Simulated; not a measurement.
The system is BaAs2Rh2.

```
Ba Rh As
1.0
    -2.03061    2.03061    6.53015
     2.03061   -2.03061    6.53015
     2.03061    2.03061   -6.53015
Ba Rh As
1 2 2
Direct
  0.00000 0.00000 0.00000
  0.25000 0.75000 0.50000
  0.75000 0.25000 0.50000
  0.64524 0.64524 0.00000
  0.35476 0.35476 0.00000
```

The cell is a database's computed one.

Base run:

| Quantity | Value |
| --- | --- |
| Program | unnamed code |
| Functional | LDA |
| Potentials or basis | built-in PAW |
| Cutoff | 420 eV (not typed: the program's choice for these potentials) |
| k mesh | 9 × 9 × 9 |
| Occupations | fermi-dirac, width 0.05 eV |
| Spin | no spin polarisation |

Its results: band gap on the k mesh none (metal or under the smearing width); pressure -5.8 GPa; largest force 0.202 eV/Å.

Question: The run is repeated on the same cell with these changes: functional from LDA to PBEsol. What comes out?

Answer: Band gap on the k mesh none (metal or under the smearing width); pressure -3.2 GPa; largest force 0.033 eV/Å.

PBEsol binds less tightly than LDA, so the same cell stands under more pressure.

Caveats: spin-orbit coupling is left out, which moves the levels of the heavy elements; the PAW data sets come from PBE, with cores solved anew for the run's functional, which leaves a small shift of forces and pressure.

Wall times with 5 atoms in the input: LDA band structure, 21 s; PBEsol band structure, 23 s. They ran on 2 threads of Intel Xeon Platinum 8259CL (Skylake/Cascade Lake). The times give a sense of scale, and aren't a controlled comparison. The hosts were shared with other jobs. The program was a development build.
